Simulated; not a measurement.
## Calculated quadrupolar parameters for NbVO5

The cell is a computed structure from the Materials Project (it need not be an observed phase), taken as it stands.

```xyz
14
Lattice="6.8776 0.0000 0.0000 0.0000 6.8776 0.0000 0.0000 0.0000 4.2258" Properties=species:S:1:pos:R:3 pbc="T T T"
Nb    3.4388    0.0000    3.3893
Nb    0.0000    3.4388    0.8366
V     3.4388    3.4388    2.1129
V     0.0000    0.0000    2.1129
O     1.9991    3.3888    1.1388
O     3.3888    4.8784    3.0870
O     3.4388    0.0000    0.9526
O     3.4888    1.9991    3.0870
O     4.8784    3.4888    1.1388
O     5.4379    6.8276    3.0870
O     6.8276    1.4396    1.1388
O     0.0000    3.4388    3.2732
O     0.0500    5.4379    1.1388
O     1.4396    0.0500    3.0870
```

Sites (sets of like atoms) are named by element and the number of their first atom in this list.

Method: Kohn–Sham DFT, r2SCAN, plane waves and PAW, scalar-relativistic, 500 eV cutoff, Γ-centred 4×4×5 k-points, Fermi–Dirac smearing 0.02 eV.

Conventions: |V_zz| ≥ |V_yy| ≥ |V_xx|, η = (V_xx − V_yy)/V_zz, C_Q = eQV_zz/h. ν_Q = 3|C_Q|/[2I(2I − 1)].

⁹³Nb: I = 9/2, Q = -320.0 mb; ⁵¹V: I = 7/2, Q = -52.00 mb; ¹⁷O: I = 5/2, Q = -25.58 mb. Quadrupole moments are those of Pyykkö's year-2017 table.

| site | atoms (order as listed) | first shell | C_Q (MHz) | η | ν_Q (MHz) |
| --- | --- | --- | --- | --- | --- |
| Nb | 1, 2 | 5 O at 1.79–2.02 Å | -13.2 | 0.00 | 0.550 |
| V | 3, 4 | 4 O at 1.74 Å | -2.89 | 0.00 | 0.206 |
| O5 | 5, 6, 8, 9, 10, 11, … | 1 V at 1.74 Å, 1 Nb at 2.02 Å, angle 154° | -2.42 | 0.06 | 0.362 |
| O7 | 7, 12 | 1 Nb at 1.79 Å; also 1 Nb at 2.44 Å | 0.217 | 0.00 | 0.033 |

An axis of threefold or higher order runs through Nb, V and O7, so V_zz lies along it and η is zero. At O5 V_zz runs parallel to the line that joins its two neighbours (within 2°).

At this cell the r2SCAN pressure is -10 GPa, so with r2SCAN the cell would shrink if it were relaxed. The entry's cell may itself be off. The largest force is 1.1 eV/Å, so the atoms aren't at the calculated equilibrium and relaxing them would move these values. Without spin–orbit coupling (the program notes it for Nb) the gradients can shift by some per cent, and by up to a factor of two, as the program warns.

Timing: a run of the calculation behind this (14 atoms in its input) took 58 s on one thread of Arm Neoverse V1. Launch command: `dft run input.yaml --threads 1 --pin off --max-ram 2560MiB --backend cpu --events-out ev --progress --plain --runs-dir out`. The host was shared with other jobs. The program was a development build.
